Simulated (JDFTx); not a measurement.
ZnSiP2:

```
Zn P Si
1.0
    -2.68670    2.68670    5.23003
     2.68670   -2.68670    5.23003
     2.68670    2.68670   -5.23003
Zn P Si
2 4 2
Direct
  0.75000 0.25000 0.50000
  0.00000 0.00000 0.00000
  0.14230 0.62500 0.01730
  0.60770 0.12500 0.98270
  0.87500 0.85770 0.48270
  0.37500 0.39230 0.51730
  0.25000 0.75000 0.50000
  0.50000 0.50000 0.00000
```

The cell is a database's computed one.

| Item | Value |
| --- | --- |
| Program | JDFTx 1.7.0 (patched build) |
| Task | relaxation of cell and atoms |
| Functional | LDA |
| Potentials or basis | PseudoDojo-SR-LDA-0.4.1-standard with smoothed tails |
| Cutoff | 980 eV |
| Density cutoff | 7837 eV |
| k mesh | 3 × 3 × 3 |
| Occupations | fermi-dirac, width 0.05 eV |
| Spin | no spin polarisation |

At the start: pressure -4.0 GPa; volume 18.88 Å³/atom.

Where does the relaxation end?

Over 7 steps the energy falls by 10.8 meV/atom and the volume is 18.13 Å³/atom (-4.0 %); space group I-42d (No. 122, to 0.05 Å).

The path:
```
step  energy change (eV)  largest force (eV/Å)  pressure (GPa)  volume (Å³)
   1              0.0000                0.1962           -4.01       151.01
   2             -0.0439                0.1507           -2.83       149.15
   3             -0.0863                0.0177           -0.16       145.22
   4             -0.0865                0.0007           -0.05       145.07
   5             -0.0865                0.0015            0.00       145.00
   6             -0.0865                0.0007            0.00       145.00
   7             -0.0865                0.0006           -0.01       145.00
```

Final structure:
```cif
data_structure
_symmetry_space_group_name_H-M 'P 1'
_symmetry_Int_Tables_number 1
_cell_length_a 6.3817
_cell_length_b 6.3817
_cell_length_c 6.3817
_cell_angle_alpha 130.952
_cell_angle_beta 130.952
_cell_angle_gamma 71.889
_cell_volume 145.00
loop_
_atom_site_label
_atom_site_type_symbol
_atom_site_fract_x
_atom_site_fract_y
_atom_site_fract_z
_atom_site_occupancy
Zn1 Zn 0.75000 0.25000 0.50000 1
Zn2 Zn 0.00000 0.00000 0.00000 1
P1 P 0.13808 0.62500 0.01308 1
P2 P 0.61192 0.12500 0.98692 1
P3 P 0.87500 0.86192 0.48692 1
P4 P 0.37500 0.38808 0.51308 1
Si1 Si 0.25000 0.75000 0.50000 1
Si2 Si 0.50000 0.50000 0.00000 1
```

Caveat: the k mesh is coarse (spacing up to 0.55 Å⁻¹), so the values aren't converged.

The LDA cell relaxation behind this (8 atoms in its input) took 8.1 min of wall time on 2 threads of Arm Neoverse V2. Launch command: `jdftx -c 2 -i ZnSiP2.in -o ZnSiP2.out`. The host was shared with other jobs.
